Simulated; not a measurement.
# Ba₂H₆Pt: field gradients at two levels of theory

Cell: a Materials Project structure (computed, not necessarily an observed phase), atoms as given.

```cif
data_Ba2H6Pt
_symmetry_space_group_name_H-M 'Cmce'
_symmetry_Int_Tables_number 64
_cell_length_a 14.5929
_cell_length_b 6.0235
_cell_length_c 6.0225
_cell_angle_alpha 90.000
_cell_angle_beta 90.000
_cell_angle_gamma 90.000
loop_
_atom_site_label
_atom_site_type_symbol
_atom_site_symmetry_multiplicity
_atom_site_Wyckoff_symbol
_atom_site_fract_x
_atom_site_fract_y
_atom_site_fract_z
Ba Ba 8 d 0.6415 0.0000 0.0000
H5 H 8 e 0.7500 0.7505 0.2500
H9 H 8 d 0.8865 0.0000 0.0000
H13 H 8 f 0.0000 0.8035 0.1944
Pt Pt 4 a 0.0000 0.0000 0.0000
```

One atom of each set is listed; the run and its k-mesh use a cell of 18 atoms with edges of 7.89, 7.89, 6.02 Å.

First run. Level of theory: DFT, PBE, plane waves and PAW, scalar-relativistic, 420 eV cutoff, Γ-centred 6×6×5 k-points, Fermi–Dirac smearing 0.05 eV.

| site | V_zz (10²¹ V/m²) | η |
| --- | --- | --- |
| Ba | 1.29 | 0.10 |
| H5 | 0.032 | 0.00 |
| H9 | 1.15 | 0.03 |
| H13 | 1.00 | 0.05 |
| Pt | 55.9 | 0.10 |

Second run. The same atoms and settings, except that the functional is r2SCAN and the cutoff is 500 eV.

Question: What does the second run give?

Answer: 

| site | V_zz | η | change of V_zz |
| --- | --- | --- | --- |
| Ba | 1.45 | 0.08 | +0.16 |
| H5 | 0.030 | 0.01 | 0.00 |
| H9 | 1.15 | 0.03 | 0.00 |
| H13 | 0.99 | 0.05 | -0.01 |
| Pt | 62.7 | 0.08 | +6.76 |

The largest change of V_zz is on Pt, from 55.9 to 62.7. In per cent, |V_zz| changes by +12 on Ba, -1 on H, +12 on Pt (all sites that start above 0.5).

Spin–orbit coupling is left out, which by the program's warning shifts gradients at and beside heavy atoms such as Pt by some per cent, and by up to a factor of two.
For the second run: With these PAW files V_zz is typically within 2 to 3 % of all-electron values, but misses above 10 % occur on Pt.

Cost: of two timed runs behind this (inputs of 18 atoms), the shorter took 57 s of wall time and the longer 2.2 min, on one thread of Arm Neoverse V1. Launch command: `dft run input.yaml --threads 1 --pin off --max-ram 2560MiB --backend cpu --events-out ev --progress --plain --runs-dir out`. The hosts were shared, so the times are rough. The program was a development build.
